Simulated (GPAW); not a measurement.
FeO (Wuestite):

```
Fe O
1.0
     0.00000    2.15540    2.15540
     2.15540    0.00000    2.15540
     2.15540    2.15540    0.00000
Fe O
1 1
Direct
  0.00000 0.00000 0.00000
  0.50000 0.50000 0.50000
```

- Program: GPAW 26.7.0
- Task: relaxation of cell and atoms
- Functional: BLYP
- Potentials or basis: PAW data sets generated in the run's folder for this functional
- Cutoff: 800 eV
- Basis: pw
- k mesh: 8 × 8 × 8
- Occupations: fermi-dirac, width 0.05 eV
- Spin: collinear spin, ferromagnetic start
- Starting moments: [3.0, 0.0] μB

At the start: pressure 6.3 GPa; volume 10.01 Å³/atom.

Problem. Where does the relaxation end?

Solution. Over 3 steps the energy falls by 8.1 meV/atom and the volume is 10.35 Å³/atom (+3.3 %); space group Fm-3m (No. 225, to 0.05 Å); moment 4.00 μB per cell.

The path:
```tsv
step	energy change (eV)	largest force (eV/Å)	pressure (GPa)	volume (Å³)
1	0.0000	0.0000	6.28	20.03
2	-0.0064	0.0000	4.63	20.20
3	-0.0161	0.0000	0.18	20.69
```

Final structure:
```cif
data_structure
_symmetry_space_group_name_H-M 'P 1'
_symmetry_Int_Tables_number 1
_cell_length_a 3.0817
_cell_length_b 3.0817
_cell_length_c 3.0817
_cell_angle_alpha 60.000
_cell_angle_beta 60.000
_cell_angle_gamma 60.000
_cell_volume 20.69
loop_
_atom_site_label
_atom_site_type_symbol
_atom_site_fract_x
_atom_site_fract_y
_atom_site_fract_z
_atom_site_occupancy
Fe1 Fe 0.00000 0.00000 0.00000 1
O1 O 0.50000 0.50000 0.50000 1
```

Caveat: each step starts from the last one's moments, so a moment once lost doesn't come back; the real-space grid changes only in steps as the cell moves; a cell with one magnetic atom can't hold antiferromagnetic order, which such compounds often take.

Time and hardware: the BLYP cell relaxation behind this (2 atoms in its input) took 60 s on one thread of Arm Neoverse V1. The host was shared with other jobs, which can slow a run.
